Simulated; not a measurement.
AgCl: stiffness from a series of strains

```
CELL_PARAMETERS angstrom
1.87091 -5.55660 0.00000
1.87091 5.55660 0.00000
0.00000 0.00000 3.92404
ATOMIC_POSITIONS crystal
Ag 0.39656 0.60344 0.75000
Ag 0.60344 0.39656 0.25000
Cl 0.86545 0.13455 0.25000
Cl 0.13455 0.86545 0.75000
```

Atoms are numbered in the order listed.

The cell is the one relaxed in the Materials Project (mp-570858), not relaxed further here; entries there can be hypothetical.

These are results of an electronic-structure code, DFT, PBEsol, all-electron LAPW, scalar-relativistic, not measurements.

Numerical set-up: a Γ-centred 9×9×8 k mesh, Fermi–Dirac smearing of 0.03 eV, basis error target 1 meV/atom, no spin polarisation.

The strain is applied along the Cartesian axes of the cell as listed (the other components stay zero). Fractional coordinates are held (clamped ions).

σ is the change of stress from the unstrained cell, whose pressure is -2.88 GPa (positive in compression); in σ tension is positive, so slopes are stress–strain coefficients at that pressure.

Only quantities that a quadratic follows smoothly over the whole series are listed; rougher ones are left out.

```
    εzz  σzz (GPa)  σxx (GPa)
-0.0300      -2.33      -1.86
-0.0200      -1.49      -1.18
-0.0100      -0.72      -0.56
 0.0000       0.00       0.00
 0.0200       1.29       0.95
 0.0300       1.86       1.36
```

**Question.** Fit the series and read off the stiffness at zero strain.

**Answer.** Least-squares fits y = p0 + p1 x + p2 x² to the rows give σzz (GPa): p1 = 69.7, p2 = -260; σxx (GPa): p1 = 53.5, p2 = -280. So C33 = 70 GPa and C13 = 54 GPa, for these axes.

**Question.** One run, at εzz = 0.0100, is withheld. Predict its row.

**Answer.** The fits give 0.67, 0.51; the run gave 0.67, 0.50.

Cost: 7 timed runs behind this (inputs of 4 atoms) took 90 s to 1.7 min of wall time each (median 1.7 min), on one thread of Arm Neoverse V2 or Intel Xeon Platinum 8375C (Ice Lake). Launch command: `dft run input.yaml --threads 1 --pin off --max-ram 6144MiB --backend cpu --events-out ev --progress --plain --runs-dir out`. The hosts were shared with other jobs. The program was a development build.
